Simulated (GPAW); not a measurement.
# AlCu (P-1) in GPAW: a series of runs, part 2 of 2

GPAW 26.7.0. The steps go on from the part before.

## Step 4: Optical spectrum, PBE

This run uses another cell than the first one, of 13.91 Å³/atom, 1.041 times its volume.

File run.py:

```python
from ase.dft.bandgap import bandgap
from ase.io import read, write
from gpaw import GPAW, PW
from gpaw.response.df import DielectricFunction

atoms = read('POSCAR')

calc = GPAW(mode=PW(400),
            xc='PBE',
            kpts={'size': (5, 3, 3), 'gamma': True},
            occupations={'name': 'fermi-dirac', 'width': 0.05},
            nbands=66,
            convergence={'density': 1e-06},
            maxiter=150,
            txt='gpaw.txt')
atoms.calc = calc
energy = atoms.get_potential_energy()
calc.write('gs.gpw')
write('result.traj', atoms)
print(f'Energy: {energy:.6f} eV')
print('Fermi level:', round(calc.get_fermi_level(), 4), 'eV')
print(f'Gap: {bandgap(calc)[0]:.4f} eV, direct: {bandgap(calc, direct=True)[0]:.4f} eV')

dense = calc.fixed_density(kpts={'size': (3, 2, 2), 'gamma': True},
                           nbands=121, convergence={'bands': 115, 'eigenstates': 1e-7},
                           update_fermi_level=True, txt='dense.txt')
dense.write('dense.gpw', mode='all')

df = DielectricFunction('dense.gpw', frequencies={'type': 'nonlinear', 'domega0': 0.05, 'omega2': 10},
                        eta=0.1, ecut=50, nbands=115, rate='eta', txt='df.txt')
for direction in ['x', 'y', 'z']:
    df.get_dielectric_function(xc='RPA', direction=direction, filename=f'df_{direction}.csv')
```

File POSCAR:

```
AlCu
1.0
    4.0825817072      0.0000000000      0.0000000000
    2.0236182440      6.0263096266      0.0000000000
    2.0346910517      2.1031565758      5.6540699184
Cu Al
5 5
Direct
    0.1090464200      0.2274545600      0.5543746400
    0.8909535800      0.7725454400      0.4456253600
    0.2603027900      0.7584930400      0.7241683700
    0.7396972100      0.2415069600      0.2758316300
    0.0000000000      0.0000000000      0.0000000000
    0.3768320900      0.0062290800      0.2394082900
    0.6231679100      0.9937709200      0.7605917100
    0.1548502900      0.5395164400      0.1504225900
    0.8451497100      0.4604835600      0.8495774100
    0.5000000000      0.5000000000      0.5000000000
```

Potentials or basis: GPAW PAW data sets (gpaw-data 1.2.1), pw.

Command:

```sh
$ OMP_NUM_THREADS=1 python run.py
```

gpaw.txt:

```text
__  _  _
 | _ |_)|_||  |
 |__||  | ||/\| - 26.7.0

Input parameters:
  mode=PW(ecut=400.0),
  convergence={'density': 1e-06},
  kpts=MonkhorstPack(size=(5, 3, 3), gamma=True),
  maxiter=150,
  nbands=66,
  occupations=Occupations(name='fermi-dirac', width=0.05),
  xc=XC(name='PBE')

Diagonalizing LCAO Hamiltonian
Converting LCAO to pw mode

                           Al
                     Cu
                         Al

                    Al    Cu
              Cu

              Al  Cu
             Al

       Cu

Atoms  # Å, Bohr magnetons
|   | symbol |        x |        y |        z |    initial magnetic moments |
|---|--------|----------|----------|----------|-----------------------------|
| 0 |     Cu | 2.033453 | 2.536648 | 3.134473 | ( 0.0000,  0.0000,  0.0000) |
| 1 |     Cu | 6.107438 | 5.592818 | 2.519597 | ( 0.0000,  0.0000,  0.0000) |
| 2 |     Cu | 4.071067 | 6.093953 | 4.094499 | ( 0.0000,  0.0000,  0.0000) |
| 3 |     Cu | 4.069824 | 2.035513 | 1.559571 | ( 0.0000,  0.0000,  0.0000) |
| 4 |     Cu | 0.000000 | 0.000000 | 0.000000 | ( 0.0000,  0.0000,  0.0000) |
| 5 |     Al | 2.038175 | 0.541051 | 1.353631 | ( 0.0000,  0.0000,  0.0000) |
| 6 |     Al | 6.102716 | 7.588415 | 4.300439 | ( 0.0000,  0.0000,  0.0000) |
| 7 |     Al | 2.030028 | 3.567655 | 0.850500 | ( 0.0000,  0.0000,  0.0000) |
| 8 |     Al | 6.110863 | 4.561811 | 4.803570 | ( 0.0000,  0.0000,  0.0000) |
| 9 |     Al | 4.070446 | 4.064733 | 2.827035 | ( 0.0000,  0.0000,  0.0000) |

Unit cell  # Å
| periodic |        x |        y |        z |  lengths |    angles |
|----------|----------|----------|----------|----------|-----------|
|      yes | 4.082582 | 0.000000 | 0.000000 | 4.082582 | 65.486877 |
|      yes | 2.023618 | 6.026310 | 0.000000 | 6.356999 | 71.361528 |
|      yes | 2.034691 | 2.103157 | 5.654070 | 6.366454 | 71.438090 |

Number of symmetries: 2
Symmetry operations  # r_c * U_cc + t_c -> r_c
|   | kind |            matrix            |
|---|------|------------------------------|
| 0 |  E   |  1, 0, 0,  0, 1, 0,  0, 0, 1 |
| 1 |  i   | -1, 0, 0,  0,-1, 0,  0, 0,-1 |

BZ-sampling:
  Number of BZ points: 45
  Number of IBZ points: 23

  Monkhorst-Pack size: [5, 3, 3]
  Monkhorst-Pack shift: [0, 0, 0]

K-points  # in reciprocal-cell coordinates
|     |                                coordinates |     weight |
|-----|--------------------------------------------|------------|
|   0 | (  0.00000000,   0.00000000,   0.00000000) | 0.02222222 |
|   1 | (  0.00000000,   0.00000000,   0.33333333) | 0.04444444 |
|   2 | (  0.00000000,   0.33333333,  -0.33333333) | 0.04444444 |
|   3 | (  0.00000000,   0.33333333,   0.00000000) | 0.04444444 |
|   4 | (  0.00000000,   0.33333333,   0.33333333) | 0.04444444 |
|   5 | (  0.20000000,  -0.33333333,  -0.33333333) | 0.04444444 |
|   6 | (  0.20000000,  -0.33333333,   0.00000000) | 0.04444444 |
|   7 | (  0.20000000,  -0.33333333,   0.33333333) | 0.04444444 |
|   8 | (  0.20000000,   0.00000000,  -0.33333333) | 0.04444444 |
|   9 | (  0.20000000,   0.00000000,   0.00000000) | 0.04444444 |
| ... |                                            |            |
|  22 | (  0.40000000,   0.33333333,   0.33333333) | 0.04444444 |

Plane wave coefficients: 2546
Cutoff: 400.0 eV

Spin-components: 1 (collinear spins)
Bands:           66
Projectors:      55
Spin-degeneracy: 2
Datatype:        complex128

Parallelization:
  kpt:    1
  domain: 1
  band:   1

Density:
  Valence electrons: 70.0
  Components: 1
  Grid points: [20 30 30]
  Charge: 0.0  # |e|

Potential:
  Grid points: [20 30 30]

species:
  Cu:
    name:    Copper
    Z:       29.0
    valence: 11
    core:    18
    charge:  0.0  # [|e|]
    compensation charges:
      type: gauss
      rc: 0.33  # [Å]
      lmax: 2
    cutoffs:
      filter: 2.06  # [Å]
      core: 2.43  # [Å]
    projectors
    | kind |    occ | energy [eV] | rcut [Å] |
    |------|--------|-------------|----------|
    |   4s |  1.000 |      -4.609 |    1.164 |
    |   4p |  0.000 |      -0.698 |    1.164 |
    |   3d | 10.000 |      -5.039 |    1.058 |
    |    s |        |      22.603 |    1.164 |
    |    p |        |      26.513 |    1.164 |
    |    d |        |      22.172 |    1.058 |

    Using partial waves for Cu as LCAO basis

  Al:
    name:    Aluminium
    Z:       13.0
    valence: 3
    core:    10
    charge:  0.0  # [|e|]
    compensation charges:
      type: gauss
      rc: 0.34  # [Å]
      lmax: 2
    cutoffs:
      filter: 1.91  # [Å]
      core: 2.36  # [Å]
    projectors
    | kind |    occ | energy [eV] | rcut [Å] |
    |------|--------|-------------|----------|
    |   3s |  2.000 |      -7.753 |    1.085 |
    |   3p |  1.000 |      -2.712 |    1.085 |
    |    s |        |      19.459 |    1.085 |
    |    p |        |      24.499 |    1.085 |
    |    d |        |       0.000 |    1.085 |

    Using partial waves for Al as LCAO basis

Reference energy: -258124.375530  # eV

eigensolver:
  PPCG
  Converge bands: occupied
  niter=2

density mixing:
  MSR1-Mixer
  Pratt-step length: 0.05
  Maximum mixing coefficient: 0.75
  Old densities: 10
  SVD Regularization: 0.005
  Good broyden scale: 1.0
  Trust region scale: 1.0
  Backstep threshold: 4.0
  History deletion threshold: 6.0
  Fourier metric: weight=20.0, sigma=0.015

occupation numbers:
  Fermi-Dirac:
    width: 0.0500  # eV

poisson solver:
  ecut: 3200.0  # eV

xc functional:
  name: PBE with 2 nearest neighbor stencil

convergence criteria:
- Maximum integral of absolute [dens]ity change: 1e-06 electrons / valence electron
- Maximum [total energy] change in last 3 cyles: 0.0005 eV / valence electron
- Maximum integral of absolute [eigenst]ate change: 4e-08 eV^2 / valence electron
maximum number of iterations: 150

SCF iterations
|iter     | |      energy | eigst |  dens |
|---------|-|-------------|-------|-------|
|iter:   1| |  -48.458179 | +0.56 |       |
|iter:   2| |  -43.926152 | -1.07 | -0.79 |
|iter:   3| |  -39.811022 | -0.72 | -0.86 |
|iter:   4| |  -38.717426 | -1.72 | -1.40 |
|iter:   5| |  -38.662916 | -2.63 | -1.66 |
|iter:   6| |  -38.620355 | -2.98 | -1.72 |
|iter:   7| |  -38.607769 | -3.65 | -2.19 |
|iter:   8| |  -38.607686c| -4.52 | -2.76 |
|iter:   9| |  -38.607503c| -5.08 | -3.15 |
|iter:  10| |  -38.607468c| -5.95 | -3.50 |
|iter:  11| |  -38.607470c| -6.62 | -3.86 |
|iter:  12| |  -38.607470c| -7.49c| -4.21 |
|iter:  13| |  -38.607469c| -8.18c| -4.56 |
|iter:  14| |  -38.607469c| -8.59c| -5.28 |
|iter:  15| |  -38.607469c| -8.29c| -5.43 |
|iter:  16| |  -38.607469c| -9.75c| -6.07c|

Converged in 16 steps
Energy contributions relative to reference atoms: (reference = -258124.375530)

Energy contributions:
  Kinetic:         -62.385096
  Coulomb:          55.438642
  Zero:              1.340616
  External:          0.000000
  Xc:              -32.995349
  Entropy:          -0.012563
  Spinorbit:         0.000000
  ----------------------------
  Free energy:     -38.613750
  Extrapolated:    -38.607469

dipole moment: (-17.934168, -17.909000, -12.455767)  # |e|*Ang

Fermi level: 7.936
Eigenvalues  # (at kpt = [0.000, 0.000, 0.000])
| band index |      eig [eV] | occ [0-2] |
|------------|---------------|-----------|
|          0 |        -2.924 |     2.000 |
|        ... |               |           |
|         26 |         4.663 |     2.000 |
|         27 |         4.712 |     2.000 |
|         28 |         4.978 |     2.000 |
|         29 |         5.199 |     2.000 |
|         30 |         5.312 |     2.000 |
|         31 |         5.670 |     2.000 |
|         32 |         7.441 |     2.000 |
|         33 |         7.726 |     1.970 |
|         34 |         8.925 |     0.000 |
|         35 |         9.160 |     0.000 |
|         36 |         9.271 |     0.000 |
|         37 |         9.935 |     0.000 |
|         38 |        10.005 |     0.000 |
|         39 |        10.160 |     0.000 |
|         40 |        11.191 |     0.000 |
|         41 |        11.793 |     0.000 |
|        ... |               |           |
|         65 |        20.986 |     0.000 |

No gap
No difference between direct/indirect transitions
# Writing to gs.gpw (mode='')
```

Wall time 4.4 min (1 thread of Arm Neoverse V1, shared host); peak memory 0.62 GiB.

What came out:

| Property | Result |
| --- | --- |
| Free energy | -38.6138 eV |
| Band gap on the k mesh | none (metal or under the smearing width) |

Dielectric function (mean over the directions given):
```
energy (eV)  real part  imaginary part
       0.51     -96.32           86.71
       1.43      29.85           68.26
       2.42      -0.13           34.00
       3.43     -16.31           12.67
       4.44     -10.31            5.43
       5.31      -7.28            4.63
       6.31      -5.27            3.27
       7.29      -3.68            2.07
       8.25      -2.92            1.87
       9.27      -2.12            1.34
      10.16      -1.73            1.38
      11.20      -1.57            1.09
      12.19      -1.16            0.63
      13.24      -0.80            0.55
      14.22      -0.54            0.50
      15.13      -0.36            0.41
      16.21      -0.21            0.32
      17.36      -0.05            0.33
      18.58       0.04            0.27
      19.87       0.19            0.24
```

Caveat: the k mesh is coarse (spacing up to 0.56 Å⁻¹), so the values aren't converged; the intraband term hangs on this k mesh; the long-wavelength limit can be off by several per cent where d states take part; spectra need much finer meshes, so this one isn't converged; independent-particle spectra lack excitons.

## Step 5: Optical spectrum, PBE

This run uses another cell than the first one, of 14.18 Å³/atom, 1.061 times its volume.

run.py is that of step 4.

POSCAR: that of step 4 with these lines changed.

```diff
@@ -2,5 +2,5 @@
 1.0
-    4.0825817072      0.0000000000      0.0000000000
-    2.0236182440      6.0263096266      0.0000000000
-    2.0346910517      2.1031565758      5.6540699184
+    4.1090927209      0.0000000000      0.0000000000
+    2.0367589904      6.0654426038      0.0000000000
+    2.0479037015      2.1168138194      5.6907856869
 Cu Al
```

Potentials or basis: GPAW PAW data sets (gpaw-data 1.2.1), pw.

Command:

```sh
$ OMP_NUM_THREADS=1 python run.py
```

gpaw.txt:

```text
__  _  _
 | _ |_)|_||  |
 |__||  | ||/\| - 26.7.0

Input parameters:
  mode=PW(ecut=400.0),
  convergence={'density': 1e-06},
  kpts=MonkhorstPack(size=(5, 3, 3), gamma=True),
  maxiter=150,
  nbands=66,
  occupations=Occupations(name='fermi-dirac', width=0.05),
  xc=XC(name='PBE')

Diagonalizing LCAO Hamiltonian
Converting LCAO to pw mode

                           Al
                     Cu
                         Al

                    Al    Cu
              Cu

              Al  Cu
             Al

       Cu

Atoms  # Å, Bohr magnetons
|   | symbol |        x |        y |        z |    initial magnetic moments |
|---|--------|----------|----------|----------|-----------------------------|
| 0 |     Cu | 2.046658 | 2.553120 | 3.154827 | ( 0.0000,  0.0000,  0.0000) |
| 1 |     Cu | 6.147098 | 5.629136 | 2.535958 | ( 0.0000,  0.0000,  0.0000) |
| 2 |     Cu | 4.097503 | 6.133526 | 4.121087 | ( 0.0000,  0.0000,  0.0000) |
| 3 |     Cu | 4.096253 | 2.048731 | 1.569699 | ( 0.0000,  0.0000,  0.0000) |
| 4 |     Cu | 0.000000 | 0.000000 | 0.000000 | ( 0.0000,  0.0000,  0.0000) |
| 5 |     Al | 2.051410 | 0.544565 | 1.362421 | ( 0.0000,  0.0000,  0.0000) |
| 6 |     Al | 6.142345 | 7.637692 | 4.328364 | ( 0.0000,  0.0000,  0.0000) |
| 7 |     Al | 2.043210 | 3.590823 | 0.856023 | ( 0.0000,  0.0000,  0.0000) |
| 8 |     Al | 6.150545 | 4.591434 | 4.834763 | ( 0.0000,  0.0000,  0.0000) |
| 9 |     Al | 4.096878 | 4.091128 | 2.845393 | ( 0.0000,  0.0000,  0.0000) |

Unit cell  # Å
| periodic |        x |        y |        z |  lengths |    angles |
|----------|----------|----------|----------|----------|-----------|
|      yes | 4.109093 | 0.000000 | 0.000000 | 4.109093 | 65.486877 |
|      yes | 2.036759 | 6.065443 | 0.000000 | 6.398280 | 71.361528 |
|      yes | 2.047904 | 2.116814 | 5.690786 | 6.407796 | 71.438090 |

Number of symmetries: 2
Symmetry operations  # r_c * U_cc + t_c -> r_c
|   | kind |            matrix            |
|---|------|------------------------------|
| 0 |  E   |  1, 0, 0,  0, 1, 0,  0, 0, 1 |
| 1 |  i   | -1, 0, 0,  0,-1, 0,  0, 0,-1 |

BZ-sampling:
  Number of BZ points: 45
  Number of IBZ points: 23

  Monkhorst-Pack size: [5, 3, 3]
  Monkhorst-Pack shift: [0, 0, 0]

K-points  # in reciprocal-cell coordinates
|     |                                coordinates |     weight |
|-----|--------------------------------------------|------------|
|   0 | (  0.00000000,   0.00000000,   0.00000000) | 0.02222222 |
|   1 | (  0.00000000,   0.00000000,   0.33333333) | 0.04444444 |
|   2 | (  0.00000000,   0.33333333,  -0.33333333) | 0.04444444 |
|   3 | (  0.00000000,   0.33333333,   0.00000000) | 0.04444444 |
|   4 | (  0.00000000,   0.33333333,   0.33333333) | 0.04444444 |
|   5 | (  0.20000000,  -0.33333333,  -0.33333333) | 0.04444444 |
|   6 | (  0.20000000,  -0.33333333,   0.00000000) | 0.04444444 |
|   7 | (  0.20000000,  -0.33333333,   0.33333333) | 0.04444444 |
[... 64 lines left out ...]
    cutoffs:
      filter: 1.91  # [Å]
      core: 2.36  # [Å]
    projectors
    | kind |    occ | energy [eV] | rcut [Å] |
    |------|--------|-------------|----------|
    |   3s |  2.000 |      -7.753 |    1.085 |
    |   3p |  1.000 |      -2.712 |    1.085 |
    |    s |        |      19.459 |    1.085 |
    |    p |        |      24.499 |    1.085 |
    |    d |        |       0.000 |    1.085 |

    Using partial waves for Al as LCAO basis

Reference energy: -258124.375530  # eV

eigensolver:
  PPCG
  Converge bands: occupied
  niter=2

density mixing:
  MSR1-Mixer
  Pratt-step length: 0.05
  Maximum mixing coefficient: 0.75
  Old densities: 10
  SVD Regularization: 0.005
  Good broyden scale: 1.0
  Trust region scale: 1.0
  Backstep threshold: 4.0
  History deletion threshold: 6.0
  Fourier metric: weight=20.0, sigma=0.015

occupation numbers:
  Fermi-Dirac:
    width: 0.0500  # eV

poisson solver:
  ecut: 3200.0  # eV

xc functional:
  name: PBE with 2 nearest neighbor stencil

convergence criteria:
- Maximum integral of absolute [dens]ity change: 1e-06 electrons / valence electron
- Maximum [total energy] change in last 3 cyles: 0.0005 eV / valence electron
- Maximum integral of absolute [eigenst]ate change: 4e-08 eV^2 / valence electron
maximum number of iterations: 150

SCF iterations
|iter     | |      energy | eigst |  dens |
|---------|-|-------------|-------|-------|
|iter:   1| |  -48.331996 | +0.54 |       |
|iter:   2| |  -43.803900 | -1.07 | -0.79 |
|iter:   3| |  -39.654611 | -0.74 | -0.87 |
|iter:   4| |  -38.730953 | -1.77 | -1.41 |
|iter:   5| |  -38.685523 | -2.64 | -1.65 |
|iter:   6| |  -38.638006 | -3.00 | -1.71 |
|iter:   7| |  -38.627081 | -3.70 | -2.21 |
|iter:   8| |  -38.627037c| -4.52 | -2.75 |
|iter:   9| |  -38.626731c| -5.04 | -3.09 |
|iter:  10| |  -38.626714c| -6.10 | -3.53 |
|iter:  11| |  -38.626716c| -6.90 | -3.86 |
|iter:  12| |  -38.626715c| -7.51c| -4.15 |
|iter:  13| |  -38.626715c| -8.16c| -4.54 |
|iter:  14| |  -38.626715c| -8.52c| -5.23 |
|iter:  15| |  -38.626715c| -8.92c| -5.60 |
|iter:  16| |  -38.626715c| -9.52c| -6.09c|

Converged in 16 steps
Energy contributions relative to reference atoms: (reference = -258124.375530)

Energy contributions:
  Kinetic:         -68.702999
  Coulomb:          60.257149
  Zero:              1.333076
  External:          0.000000
  Xc:              -31.507586
  Entropy:          -0.012709
  Spinorbit:         0.000000
  ----------------------------
  Free energy:     -38.633069
  Extrapolated:    -38.626715

dipole moment: (-18.033811, -18.008503, -12.524972)  # |e|*Ang

Fermi level: 7.721
Eigenvalues  # (at kpt = [0.000, 0.000, 0.000])
| band index |      eig [eV] | occ [0-2] |
|------------|---------------|-----------|
|          0 |        -3.000 |     2.000 |
|        ... |               |           |
|         26 |         4.493 |     2.000 |
|         27 |         4.542 |     2.000 |
|         28 |         4.800 |     2.000 |
|         29 |         5.019 |     2.000 |
|         30 |         5.132 |     2.000 |
|         31 |         5.479 |     2.000 |
[... 8 lines left out ...]
|         40 |        10.894 |     0.000 |
|         41 |        11.475 |     0.000 |
|        ... |               |           |
|         65 |        20.678 |     0.000 |

No gap
No difference between direct/indirect transitions
# Writing to gs.gpw (mode='')
```

Run time: 4.5 min. Hardware: 1 thread of Arm Neoverse V1, shared host; peak memory 0.62 GiB.

What came out:

* Free energy: -38.6331 eV
* Band gap on the k mesh: none (metal or under the smearing width)

Dielectric function (mean over the directions given):
| energy (eV) | real part | imaginary part |
| --- | --- | --- |
| 0.51 | -84.97 | 87.18 |
| 1.43 | 36.01 | 84.87 |
| 2.42 | -0.71 | 42.48 |
| 3.43 | -15.16 | 13.62 |
| 4.44 | -9.90 | 5.38 |
| 5.31 | -7.09 | 4.57 |
| 6.31 | -5.19 | 3.26 |
| 7.29 | -3.63 | 2.13 |
| 8.25 | -2.76 | 1.81 |
| 9.27 | -2.03 | 1.38 |
| 10.16 | -1.76 | 1.35 |
| 11.20 | -1.57 | 0.99 |
| 12.19 | -1.10 | 0.61 |
| 13.24 | -0.74 | 0.54 |
| 14.22 | -0.55 | 0.49 |
| 15.13 | -0.34 | 0.43 |
| 16.21 | -0.16 | 0.32 |
| 17.36 | -0.04 | 0.34 |
| 18.58 | 0.07 | 0.27 |
| 19.87 | 0.19 | 0.24 |

Caveat: the k mesh is coarse (spacing up to 0.55 Å⁻¹), so the values aren't converged; the intraband term hangs on this k mesh; the long-wavelength limit can be off by several per cent where d states take part; spectra need much finer meshes, so this one isn't converged; independent-particle spectra lack excitons.

## Step 6: The runs side by side

```tsv
cell	gap on the mesh (eV)
P-1, 13.37 Å³/atom	none
P-1, 13.64 Å³/atom	none
P-1, 13.91 Å³/atom	none
P-1, 14.18 Å³/atom	none
```

Alike in all rows: task optical spectrum; level PBE; potentials or basis GPAW PAW data sets (gpaw-data 1.2.1), pw; no spin polarisation; k mesh 5 × 3 × 3; cutoff (eV) 400; smearing fermi-dirac 0.05 eV; the mesh is coarse, so values aren't converged.

Caveats: all runs use coarse meshes; the intraband term hangs on this k mesh; the long-wavelength limit can be off by several per cent where d states take part; spectra need much finer meshes, so this one isn't converged; independent-particle spectra lack excitons.

Total energies depend on the potentials used, so only differences within one code and one set of settings carry meaning.
